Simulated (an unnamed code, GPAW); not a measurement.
# ZnCdSe2 with PBE in single-zeta orbitals from a Python script

These are simulated results from GPAW 26.7.0, not measurements. The cell began as a database structure and was relaxed with r2SCAN in plane waves (unnamed code). It may be hypothetical. All runs are without spin polarisation.

The symmetry is R3m (No. 160, trigonal); conventional cell a = 4.159 Å, c = 20.590 Å, 25.70 Å³ an atom. Zn is surrounded by 4 Se at 2.44–2.51 Å; Cd is surrounded by 4 Se at 2.61–2.64 Å; Se is surrounded by 3 Zn at 2.51 Å and 1 Cd at 2.64 Å; Se is surrounded by 1 Zn at 2.44 Å and 3 Cd at 2.61 Å.

The basis is minimal: single zeta, one radial function for each shell that the log's basis lists. It describes the filled bands fairly and the empty ones poorly.

The script, run.py:

```python
import json
from ase import Atoms
from gpaw import GPAW, PW, FermiDirac

atoms = Atoms(['Zn', 'Cd', 'Se', 'Se'],
              cell=[[2.079435, 1.200563, 6.863173], [-2.079435, 1.200563, 6.863173], [-0.0, -2.401125, 6.863173]],
              scaled_positions=[[0.499594, 0.499594, 0.499594], [0.001829, 0.001829, 0.001829], [0.13025, 0.13025, 0.13025], [0.618327, 0.618327, 0.618327]],
              pbc=True)
calc = GPAW(mode='lcao', basis='sz(dzp)', h=0.2, xc='PBE', kpts={'size': (6, 6, 6), 'gamma': True},
            occupations=FermiDirac(0.02), maxiter=100, legacy_gpaw=True, txt='gpaw.txt')
atoms.calc = calc
res = {'energy': atoms.get_potential_energy(force_consistent=True)}
res['electrons'] = calc.get_number_of_electrons()
res['k'] = calc.get_ibz_k_points().tolist()
res['levels'] = [calc.get_eigenvalues(kpt=i).tolist() for i in range(len(res['k']))]
points = [[0.0, 0.0, 0.0], [-0.5, -0.5, -0.5], [-0.5, -0.187067, -0.812933], [-0.187067, 0.187067, -0.5], [0.0, 0.0, -0.5], [0.0, 0.343533, -0.343533], [-0.343533, 0.0, -0.656467], [-0.5, 0.0, -0.5]]
bands = calc.fixed_density(kpts=points, symmetry='off', txt='bands.txt')
res['points'] = [bands.get_eigenvalues(kpt=i).tolist() for i in range(len(points))]
json.dump(res, open('results.json', 'w'))
print('free energy (eV):', round(res['energy'], 5))
```

Command: `python run.py`.

The log gpaw.txt, trimmed of paths, versions and times, then the last line on the terminal. An iter line gives the energy in eV and the logarithms of the changes of orbitals (plane waves alone) and density (c: converged):

```
___ ___ ___ _ _ _
 |   |   |_  | | | |

 | | | | | . | | | |

 |__ |  _|___|_____|  26.7.0
 |___|_|

Input parameters:
  basis: sz(dzp)
  h: 0.2
  kpts: {gamma: True,
         size: (6, 6, 6)}
  maxiter: 100
  mode: lcao
  occupations: {fixmagmom: False,
                name: fermi-dirac,
                width: 0.02}
  xc: PBE

System changes: positions, numbers, cell, pbc, initial_charges, initial_magmoms

Initialize ...

species:
  Zn:
    name:    Zinc
    Z:       30.0
    valence: 12
    core:    18
    charge:  0.0  # [|e|]
    compensation charges:
      type: gauss
      rc: 0.37  # [Å]
      lmax: 2
    cutoffs:
      filter: 2.14  # [Å]
      core: 2.28  # [Å]
    projectors
    | kind |    occ | energy [eV] | rcut [Å] |

    |------|--------|-------------|----------|

    |   4s |  2.000 |      -5.977 |    1.286 |

    |   4p |  0.000 |      -1.117 |    1.270 |

    |   3d | 10.000 |     -10.142 |    1.180 |

    |    s |        |      21.234 |    1.286 |

    |    p |        |      26.095 |    1.270 |

    |    d |        |      17.070 |    1.180 |

    LCAO basis set for Zn:
      Name: sz(dzp)
      Number of radial functions: 3
      Number of spherical harmonics: 9
        l=0, rc=8.1562 Bohr: 4s-sz confined orbital
        l=1, rc=12.4062 Bohr: 4p-sz confined orbital
        l=2, rc=4.3594 Bohr: 3d-sz confined orbital
      Number of RI-basis functions 0

  Cd:
    name:    Cadmium
    Z:       48.0
    valence: 12
    core:    36
    charge:  0.0  # [|e|]
    compensation charges:
      type: gauss
      rc: 0.38  # [Å]
      lmax: 2
    cutoffs:
      filter: 2.12  # [Å]
      core: 2.62  # [Å]
    projectors
    | kind |    occ | energy [eV] | rcut [Å] |

    |------|--------|-------------|----------|

    |   5s |  2.000 |      -5.655 |    1.191 |

    |   5p |  0.000 |      -1.186 |    1.228 |

    |   4d | 10.000 |     -11.739 |    1.164 |

    |    s |        |      21.556 |    1.191 |

    |    p |        |      26.026 |    1.228 |

    |    d |        |      15.473 |    1.164 |

    LCAO basis set for Cd:
      Name: sz(dzp)
      Number of radial functions: 3
      Number of spherical harmonics: 9
        l=0, rc=8.5781 Bohr: 5s-sz confined orbital
        l=1, rc=12.6406 Bohr: 5p-sz confined orbital
        l=2, rc=4.9062 Bohr: 4d-sz confined orbital
      Number of RI-basis functions 0

  Se:
    name:    Selenium
    Z:       34.0
    valence: 6
    core:    28
    charge:  0.0  # [|e|]
    compensation charges:
      type: gauss
      rc: 0.27  # [Å]
      lmax: 2
    cutoffs:
      filter: 1.77  # [Å]
      core: 2.67  # [Å]
    projectors
    | kind |    occ | energy [eV] | rcut [Å] |

    |------|--------|-------------|----------|

    |   4s |  2.000 |     -17.277 |    0.847 |

    |   4p |  4.000 |      -6.512 |    1.005 |

    |    s |        |       9.935 |    0.847 |

    |    p |        |      20.699 |    1.005 |

    |    d |        |       0.000 |    0.847 |

    LCAO basis set for Se:
      Name: sz(dzp)
      Number of radial functions: 2
      Number of spherical harmonics: 4
        l=0, rc=5.7344 Bohr: 4s-sz confined orbital
        l=1, rc=7.2656 Bohr: 4p-sz confined orbital
      Number of RI-basis functions 0

Reference energy: -333241.509251  # eV

Spin-paired calculation

Convergence criteria:
 Maximum [total energy] change in last 3 cyles: 0.0005 eV / valence electron
 Maximum integral of absolute [dens]ity change: 0.0001 electrons / valence electron
 Maximum integral of absolute [eigenst]ate change: 4e-08 eV^2 / valence electron
 Maximum number of scf [iter]ations: 100
 (Square brackets indicate name in SCF output, whereas a 'c' in
 the SCF output indicates the quantity has converged.)

Symmetries present (total): 2

  ( 1  0  0)  ( 0  1  0)
  ( 0  1  0)  ( 1  0  0)
  ( 0  0  1)  ( 0  0  1)

216 k-points: 6 x 6 x 6 Monkhorst-Pack grid + [1/12,1/12,1/12]
68 k-points in the irreducible part of the Brillouin zone
       k-points in crystal coordinates                weights
   0:     0.00000000    0.00000000    0.00000000          1/216
   1:     0.00000000    0.00000000    0.16666667          2/216
   2:     0.00000000    0.00000000    0.33333333          2/216
   3:     0.00000000    0.00000000    0.50000000          1/216
   4:     0.16666667   -0.16666667    0.00000000          2/216
   5:     0.16666667   -0.16666667    0.16666667          4/216
   6:     0.16666667   -0.16666667    0.33333333          4/216
   7:     0.16666667   -0.16666667    0.50000000          2/216
   8:     0.16666667    0.00000000   -0.33333333          4/216
   9:     0.16666667    0.00000000   -0.16666667          4/216
          ...
  67:     0.50000000    0.50000000    0.50000000          1/216

Wave functions: LCAO
  Diagonalizer: Serial LAPACK
  Atomic Correction: dense with blas
  Data-type: complex

Occupation numbers: Fermi-Dirac:
  width: 0.0200  # eV

Eigensolver
   LCAO using direct dense diagonalizer

Densities:
  Coarse grid: 16*16*16 grid
  Fine grid: 32*32*32 grid
  Total Charge: 0.000000

Density mixing:
  Method: separate
  Backend: msr1
  Linear mixing parameter: 0.05
  old densities: 10
  Width of damping distribution: 1.1
  Damping of long wavelength oscillations: 20

Hamiltonian:
  XC and Coulomb potentials evaluated on a 32*32*32 grid
  Using the PBE Exchange-Correlation functional
  Interpolation: tri-quintic (5. degree polynomial)
  Poisson solver: FastPoissonSolver using
    Stencil: 12*3+1=37 point O(h^6) finite-difference Laplacian
    FFT axes: [np.int64(0), np.int64(1), np.int64(2)]
    FST axes: []

XC parameters: PBE with 2 nearest neighbor stencil

Total number of cores used: 1

Number of atoms: 4
Number of atomic orbitals: 26
Number of bands in calculation: 26
Number of valence electrons: 36
Bands to converge: occupied
Positions:
   0 Zn     0.000000    0.000000   10.286400    ( 0.0000,  0.0000,  0.0000)
   1 Cd     0.000000    0.000000    0.037658    ( 0.0000,  0.0000,  0.0000)
   2 Se     0.000000    0.000000    2.681785    ( 0.0000,  0.0000,  0.0000)
   3 Se     0.000000    0.000001   12.731056    ( 0.0000,  0.0000,  0.0000)

Unit cell:
           periodic     x           y           z      points  spacing
  1. axis:    yes    2.079435    1.200563    6.863173    16     0.2217
  2. axis:    yes   -2.079435    1.200563    6.863173    16     0.2217
  3. axis:    yes   -0.000000   -2.401125    6.863173    16     0.2217

  Lengths:   7.271076   7.271076   7.271076
  Angles:   33.235747  33.235747  33.235740

Effective grid spacing dv^(1/3) = 0.2928

iter:   1    -4.997637        c
iter:   2    -4.974588        c -1.30
iter:   3    -4.839527        c -1.32
iter:   4    -4.835852        c -2.15
iter:   5    -4.835560c       c -2.93
iter:   6    -4.835543c       c -3.68
iter:   7    -4.835542c       c -4.03c

Converged after 7 iterations.

Energy contributions relative to reference atoms: (reference = -333241.509251)

Kinetic:        +64.731400
Potential:      -56.936752
External:        +0.000000
XC:             -17.552786
Entropy (-ST):   -0.000000
Local:           +4.922596
SIC:             +0.000000
--------------------------
Free energy:     -4.835542
Extrapolated:    -4.835542

Showing only first 2 kpts
 Kpt  Band  Eigenvalues  Occupancy
  0    16      3.82442    2.00000
  0    17      3.82442    2.00000
  0    18      4.46538    0.00000
  0    19      6.56923    0.00000

  1    16      3.20346    2.00000
  1    17      3.47811    2.00000
  1    18      5.94239    0.00000
  1    19      7.58746    0.00000

Fermi level: 4.15310

Gap: 0.641 eV
Transition (v -> c):
  (s=0, k=0, n=17, [0.00, 0.00, 0.00]) -> (s=0, k=0, n=18, [0.00, 0.00, 0.00])
No difference between direct/indirect transitions

free energy (eV): -4.83554
```

The gap in the log is over the mesh alone; results.json adds the listed points. PBE in single-zeta orbitals gives a gap of 0.64 eV. On the same cell, plane-wave PBE (unnamed code, 8×8×8 k points and the special points) gives a gap of 0.69 eV and r2SCAN a gap of 1.20 eV; on shared hosts these took about 27 and 77 core-seconds on the 4-atom cell. Semilocal gaps usually lie below measured ones.

The runs are scalar-relativistic, without spin-orbit coupling.
